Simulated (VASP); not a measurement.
# HfO2 (Fm-3m) in VASP: further runs

Runs on HfO2. Level: PBE. Tasks: single point.

All numbers are computed with VASP 6.6.1; they aren't measurements. Logs are shortened: lines on timing, memory, paths and dates and some standing lists are left out, and cuts for length are marked.

## 1. The crystal as given

Symmetry: Fm-3m, No. 225, cubic system. The conventional cell has a = 5.115 Å, b = 5.115 Å, c = 5.115 Å, α = 90.00°, β = 90.00°, γ = 90.00°. Hf (site symmetry m-3m) is surrounded by 8 O at 2.21 Å. O (site symmetry -43m) is surrounded by 4 Hf at 2.21 Å.

Measurements of this composition are mostly on another form, of space group No. 14.

## 2. Single point, PBE

INCAR reads:

```
SYSTEM = HfO2
PREC = Accurate
ENCUT = 520
EDIFF = 1E-6
ISMEAR = 0
SIGMA = 0.01
LREAL = .FALSE.
LASPH = .TRUE.
NELM = 80
ALGO = Normal
ISIF = 2
LWAVE = .FALSE.
LCHARG = .FALSE.
GGA = PE
NBANDS = 18
```

KPOINTS reads:

```
regular mesh
0
G
  6 6 6
  0 0 0
```

POSCAR reads:

```
HfO2
1.0
    0.0000000000      2.5575000000      2.5575000000
    2.5575000000      0.0000000000      2.5575000000
    2.5575000000      2.5575000000      0.0000000000
Hf O
1 2
Direct
    0.0000000000      0.0000000000      0.0000000000
    0.2500000000      0.2500000000      0.2500000000
    0.7500000000      0.7500000000      0.7500000000
```

Potentials or basis: VASP PAW PBE potentials, release 64 (Hf_pv, O).

On the command line:

```console
$ cat potpaw_PBE.64/Hf_pv/POTCAR potpaw_PBE.64/O/POTCAR > POTCAR
$ mpirun -np 1 vasp_std > vasp.out
```

OUTCAR:

```text
SYSTEM = HfO2
   PREC = Accurate
   ENCUT = 520
   EDIFF = 1E-6
   ISMEAR = 0
   LREAL = .FALSE.
   LASPH = .TRUE.
   NELM = 80
   ISIF = 2
   GGA = PE

 ion  position               nearest neighbor table
   1  0.000  0.000  0.000-   3 2.21   3 2.21   3 2.21   2 2.21   3 2.21   2 2.21   2 2.21   2 2.21

   2  0.250  0.250  0.250-   1 2.21   1 2.21   1 2.21   1 2.21
   3  0.750  0.750  0.750-   1 2.21   1 2.21   1 2.21   1 2.21

  LATTYP: Found a face centered cubic cell.
 ALAT       =     5.1150000000

  Lattice vectors:

 A1 = (   0.0000000000,   2.5575000000,   2.5575000000)
 A2 = (   2.5575000000,   0.0000000000,   2.5575000000)
 A3 = (   2.5575000000,   2.5575000000,   0.0000000000)

Analysis of symmetry for initial positions (statically):
=====================================================================
 Subroutine PRICEL returns:
 Original cell was already a primitive cell.

 Routine SETGRP: Setting up the symmetry group for a
 face centered cubic supercell.

 Subroutine GETGRP returns: Found 48 space group operations
 (whereof 48 operations were pure point group operations)
 out of a pool of 48 trial point group operations.

The static configuration has the point symmetry O_h .

Analysis of symmetry for dynamics (positions and initial velocities):
=====================================================================
 Subroutine PRICEL returns:
 Original cell was already a primitive cell.

 Routine SETGRP: Setting up the symmetry group for a
 face centered cubic supercell.

 Subroutine GETGRP returns: Found 48 space group operations
 (whereof 48 operations were pure point group operations)
 out of a pool of 48 trial point group operations.

The dynamic configuration has the point symmetry O_h .

 Subroutine INISYM returns: Found 48 space group operations
 (whereof 48 operations are pure point group operations),
 and found     1 'primitive' translations

----------------------------------------------------------------------------------------

                                     Primitive cell

  volume of cell :      33.4562

  direct lattice vectors                    reciprocal lattice vectors
     0.000000000  2.557500000  2.557500000    -0.195503421  0.195503421  0.195503421
     2.557500000  0.000000000  2.557500000     0.195503421 -0.195503421  0.195503421
     2.557500000  2.557500000  0.000000000     0.195503421  0.195503421 -0.195503421

  length of vectors
     3.616851186  3.616851186  3.616851186     0.338621859  0.338621859  0.338621859

  position of ions in fractional coordinates (direct lattice)
     0.000000000  0.000000000  0.000000000
     0.250000000  0.250000000  0.250000000
     0.750000000  0.750000000  0.750000000

  ion indices of the primitive-cell ions
   primitive index   ion index
                 1           1
                 2           2
                 3           3

----------------------------------------------------------------------------------------

 KPOINTS: regular mesh

Automatic generation of k-mesh.
 Grid dimensions read from file:
 generate k-points for:    6    6    6

 Generating k-lattice:

  Cartesian coordinates                     Fractional coordinates (reciprocal lattice)
    -0.032583904  0.032583904  0.032583904     0.166666667  0.000000000  0.000000000
     0.032583904 -0.032583904  0.032583904     0.000000000  0.166666667  0.000000000
     0.032583904  0.032583904 -0.032583904     0.000000000  0.000000000  0.166666667

  Length of vectors
     0.056436976  0.056436976  0.056436976

  Shift w.r.t. Gamma in fractional coordinates (k-lattice)
     0.000000000  0.000000000  0.000000000

 Subroutine IBZKPT returns following result:
 ===========================================

 Found     16 irreducible k-points:

 Following reciprocal coordinates:
            Coordinates               Weight
  0.000000  0.000000  0.000000      1.000000
  0.166667  0.000000  0.000000      8.000000
  0.333333  0.000000  0.000000      8.000000
  0.500000  0.000000  0.000000      4.000000
  0.166667  0.166667  0.000000      6.000000
  0.333333  0.166667  0.000000     24.000000
[... 8 lines left out ...]
 -0.333333  0.333333  0.166667     24.000000
 -0.333333  0.500000  0.166667     12.000000
   k-points           NKPTS =     16   k-points in BZ     NKDIM =     16   number of bands    NBANDS=     18
   number of dos      NEDOS =    301   number of ions     NIONS =      3
   total plane-waves  NPLWV =  21952
   dimension x,y,z NGX =    28 NGY =   28 NGZ =   28
   dimension x,y,z NGXF=    56 NGYF=   56 NGZF=   56
   ions per type =               1   2
   NGX,Y,Z   is equivalent  to a cutoff of  12.87, 12.87, 12.87 a.u.
   NGXF,Y,Z  is equivalent  to a cutoff of  25.74, 25.74, 25.74 a.u.
 SYSTEM =  HfO2
   PREC   = accura    normal or accurate (medium, high low for compatibility)
   ISTART =      0    job   : 0-new  1-cont  2-samecut
   ICHARG =      2    charge: 1-file 2-atom 10-const
   ISPIN  =      1    spin polarized calculation?
   LNONCOLLINEAR =      F non collinear calculations
   LSORBIT =      F    spin-orbit coupling
   LASPH  =      T    aspherical Exc in radial PAW
   ENCUT  =  520.0 eV  38.22 Ry    6.18 a.u.   6.72  6.72  6.72*2*pi/ulx,y,z
   NELM   =     80;   NELMIN=  2; NELMDL= -5     # of ELM steps
   EDIFF  = 0.1E-05   stopping-criterion for ELM
   LREAL  =      F    real-space projection
   EDIFFG = 0.1E-04   stopping-criterion for IOM
   NSW    =      0    number of steps for IOM
   IBRION =     -1    ionic relax: 0-MD 1-quasi-New 2-CG
   NFREE  =      0    steps in history (QN), initial steepest desc. (CG)
   ISIF   =      2    stress and relaxation
   ISYM   =      2    0-nonsym 1-usesym 2-fastsym
   POTIM  = 0.5000    time-step for ionic-motion
   TEBEG  =    0.0;   TEEND  =   0.0 temperature during run
   PSTRESS=    0.0 pullay stress
   NELECT =      22.0000    total number of electrons
   NUPDOWN=      -1.0000    fix difference up-down
   EMIN   =  10.00;   EMAX   =-10.00  energy-range for DOS
   EFERMI =   0.00;   METHOD = LEGACY
   ISMEAR =     0;   SIGMA  =   0.01  broadening in eV -4-tet -1-fermi 0-gaus
   EFERMI_NEDOS =   21; number of points for ismear=-14 and -15
   IALGO  =     38    algorithm
   IMIX   =      4    mixing-type and parameters
     AMIX     =   0.40;   BMIX     =  1.00
     AMIX_MAG =   1.60;   BMIX_MAG =  1.00
  volume/ion in A,a.u.               =      11.15        75.26
  Fermi-wavevector in a.u.,A,eV,Ry     =   1.423607  2.690227 27.574337  2.026657
  Thomas-Fermi vector in A             =   2.544186
   LORBIT       =      0    0 simple, 1 ext, 2 COOP (PROOUT), +10 PAW based schemes
   GGA     = PE    functional components
   LHFCALC =     F    Hartree Fock is set to
   AEXX    =    0.0000 exact exchange contribution
   IVDW    =     0    specifies the selected vdW correction
   LEPSILON=     F    determine dielectric tensor
   LRPA    =     F    only Hartree local field effects (RPA)
 non-spin polarized calculation
 Gauss-broadening in eV      SIGMA  =   0.01
  energy-cutoff  :      520.00
  volume of cell :       33.46
 maximum number of plane-waves:       934
   NGX = 13   NGY = 13   NGZ = 13

 number of electron      21.9999993 magnetization

 Free energy of the ion-electron system (eV)
  ---------------------------------------------------
  ext. energy  EPLUGINS =         0.00000000
  ---------------------------------------------------
  free energy    TOTEN  =       -30.23360504 eV

  energy without entropy =      -30.23360504  energy(sigma->0) =      -30.23360504

 E-fermi :   4.1178     XC(G=0): -11.6974

 val. band max:        4.0545454007   @ k =   0.5000   0.5000   0.0000
 cond. band min:       7.7839111626   @ k =   0.5000   0.5000   0.0000
 fundamental gap:      3.7293657618
 Fermi energy:         4.1177725494

 k-point     1 :       0.0000    0.0000    0.0000
  band No.  band energies     occupation
      1     -25.7562      2.00000
      2     -25.7562      2.00000
      3     -25.7562      2.00000
      4     -14.5140      2.00000
      5     -11.6119      2.00000
      6      -1.1273      2.00000
[... 10 lines left out ...]
     17      14.1454      0.00000
     18      17.3890      0.00000

 k-point     2 :       0.1667    0.0000    0.0000
  band No.  band energies     occupation
      1     -25.8563      2.00000
      2     -25.7674      2.00000
      3     -25.7674      2.00000
      4     -14.1816      2.00000
      5     -11.8755      2.00000
      6      -0.8774      2.00000
[... 10 lines left out ...]
     17      13.7423      0.00000
     18      17.1334      0.00000

 k-point     3 :       0.3333    0.0000    0.0000
  band No.  band energies     occupation
      1     -26.0464      2.00000
      2     -25.7895      2.00000
      3     -25.7895      2.00000
      4     -13.5485      2.00000
      5     -12.2645      2.00000
      6      -0.3630      2.00000
[... 10 lines left out ...]
     17      13.3973      0.00000
     18      15.9353      0.00000

 k-point     4 :       0.5000    0.0000    0.0000
  band No.  band energies     occupation
      1     -26.1370      2.00000
      2     -25.8004      2.00000
      3     -25.8004      2.00000
      4     -13.3195      2.00000
      5     -12.3207      2.00000
      6      -0.1158      2.00000
[... 10 lines left out ...]
     17      13.1515      0.00000
     18      16.2161      0.00000

 k-point     5 :       0.1667    0.1667    0.0000
  band No.  band energies     occupation
      1     -25.8641      2.00000
      2     -25.7837      2.00000
      3     -25.7837      2.00000
      4     -14.0601      2.00000
      5     -11.9651      2.00000
      6      -0.8408      2.00000
[... 10 lines left out ...]
     17      13.5585      0.00000
     18      17.1372      0.00000

 k-point     6 :       0.3333    0.1667    0.0000
  band No.  band energies     occupation
      1     -26.0018      2.00000
      2     -25.8173      2.00000
      3     -25.8084      2.00000
      4     -13.4848      2.00000
      5     -12.3231      2.00000
      6      -0.4620      2.00000
[... 10 lines left out ...]
     17      13.5612      0.00000
     18      16.8184      0.00000

 k-point     7 :       0.5000    0.1667    0.0000
  band No.  band energies     occupation
      1     -26.1001      2.00000
      2     -25.8626      2.00000
      3     -25.8168      2.00000
      4     -13.1229      2.00000
      5     -12.4387      2.00000
      6      -0.5573      2.00000
[... 10 lines left out ...]
     17      14.3296      0.00000
     18      16.5092      0.00000

 k-point     8 :      -0.3333    0.1667    0.0000
  band No.  band energies     occupation
      1     -26.0687      2.00000
      2     -25.8730      2.00000
      3     -25.8006      2.00000
      4     -13.1981      2.00000
      5     -12.4305      2.00000
      6      -0.6420      2.00000
[... 10 lines left out ...]
     17      14.3812      0.00000
     18      16.4157      0.00000

 k-point     9 :      -0.1667    0.1667    0.0000
  band No.  band energies     occupation
      1     -25.9508      2.00000
      2     -25.8233      2.00000
      3     -25.7759      2.00000
      4     -13.7258      2.00000
      5     -12.1809      2.00000
      6      -0.7822      2.00000
[... 10 lines left out ...]
     17      13.5347      0.00000
     18      16.8667      0.00000

 k-point    10 :       0.3333    0.3333    0.0000
  band No.  band energies     occupation
      1     -26.0650      2.00000
      2     -25.8382      2.00000
      3     -25.8382      2.00000
      4     -13.0628      2.00000
      5     -12.5642      2.00000
      6      -1.1235      2.00000
[... 10 lines left out ...]
     17      13.4518      0.00000
     18      17.3348      0.00000

 k-point    11 :       0.5000    0.3333    0.0000
  band No.  band energies     occupation
      1     -26.1074      2.00000
      2     -25.8987      2.00000
      3     -25.8492      2.00000
      4     -12.7724      2.00000
      5     -12.6293      2.00000
      6      -1.6751      2.00000
[... 10 lines left out ...]
     17      15.5777      0.00000
     18      17.3333      0.00000

 k-point    12 :      -0.3333    0.3333    0.0000
  band No.  band energies     occupation
      1     -26.0264      2.00000
      2     -26.0013      2.00000
      3     -25.8305      2.00000
      4     -12.8285      2.00000
      5     -12.5705      2.00000
      6      -1.2198      2.00000
[... 10 lines left out ...]
     17      15.8627      0.00000
     18      17.1492      0.00000

 k-point    13 :       0.5000    0.5000    0.0000
  band No.  band energies     occupation
      1     -26.1589      2.00000
      2     -25.8653      2.00000
      3     -25.8653      2.00000
      4     -12.8256      2.00000
      5     -12.4941      2.00000
      6      -2.2437      2.00000
[... 10 lines left out ...]
     17      16.9616      0.00000
     18      17.2916      0.00000

 k-point    14 :       0.5000    0.3333    0.1667
  band No.  band energies     occupation
      1     -26.0534      2.00000
      2     -25.9018      2.00000
      3     -25.8263      2.00000
      4     -12.9894      2.00000
      5     -12.5655      2.00000
      6      -0.7841      2.00000
[... 10 lines left out ...]
     17      14.7454      0.00000
     18      17.1477      0.00000

 k-point    15 :      -0.3333    0.3333    0.1667
  band No.  band energies     occupation
      1     -26.0536      2.00000
      2     -25.9624      2.00000
      3     -25.8422      2.00000
      4     -12.8256      2.00000
      5     -12.5736      2.00000
      6      -0.7758      2.00000
[... 10 lines left out ...]
     17      15.6967      0.00000
     18      17.0709      0.00000

 k-point    16 :      -0.3333    0.5000    0.1667
  band No.  band energies     occupation
      1     -26.0874      2.00000
      2     -25.9407      2.00000
      3     -25.8666      2.00000
      4     -12.7392      2.00000
      5     -12.5738      2.00000
      6      -1.6616      2.00000
[... 10 lines left out ...]
     17      16.9357      0.00000
     18      17.3374      0.00000

------------------------ aborting loop because EDIFF is reached ----------------------------------------

  FORCE on cell =-STRESS in cart. coord.  units (eV):
  Direction    XX          YY          ZZ          XY          YZ          ZX
  --------------------------------------------------------------------------------------
  -------------------------------------------------------------------------------------
  Total       -1.2510018     -1.2510018     -1.2510018      0.0000000      0.0000000      0.0000000
  in kB      -59.9089341    -59.9089341    -59.9089341      0.0000000      0.0000000      0.0000000
  external PRESSURE =     -59.9089341 kB  Pullay stress =       0.0000000 kB

 VOLUME and BASIS-vectors are now :
 -----------------------------------------------------------------------------
  energy-cutoff  :      520.00
  volume of cell :       33.46
      direct lattice vectors                 reciprocal lattice vectors
     0.000000000  2.557500000  2.557500000    -0.195503421  0.195503421  0.195503421
     2.557500000  0.000000000  2.557500000     0.195503421 -0.195503421  0.195503421
     2.557500000  2.557500000  0.000000000     0.195503421  0.195503421 -0.195503421

 POSITION                                       TOTAL-FORCE (eV/Angst)
 -----------------------------------------------------------------------------------
      0.00000      0.00000      0.00000         0.000000      0.000000      0.000000
      1.27875      1.27875      1.27875         0.000000     -0.000000      0.000000
      3.83625      3.83625      3.83625         0.000000      0.000000     -0.000000
 -----------------------------------------------------------------------------------
    total drift:                                0.000000      0.000000      0.000000

  FREE ENERGIE OF THE ION-ELECTRON SYSTEM (eV)
  ---------------------------------------------------
  free  energy   TOTEN  =       -30.2336050446 eV

  energy  without entropy=      -30.2336050446  energy(sigma->0) =      -30.23360504
```

It took 10 s on 1 thread of Intel Xeon 6975P-C (Granite Rapids), shared host; peak memory 0.15 GiB.

Results:

- Free energy: -30.2336 eV
- Pressure: -6.0 GPa
- Band gap on the k mesh: 3.73 eV, direct

Levels at points of the mesh, in eV from the valence-band top:
```
           k point  band 8  band 9  band 10  band 11  band 12  band 13  band 14  band 15
(0.00, 0.00, 0.00)   -5.18   -0.59    -0.59    -0.59     3.82     3.82     5.62    10.09
(0.50, 0.00, 0.00)   -3.00   -2.67    -1.80    -1.80     4.51     4.51     6.74     8.98
(0.50, 0.50, 0.00)   -3.40   -1.48    -1.48     0.00     3.73     5.36     6.39     7.93
```

Caveat: spin-orbit coupling is left out, which moves the levels of the heavy elements.

(Part 1 of 2 ends here.)
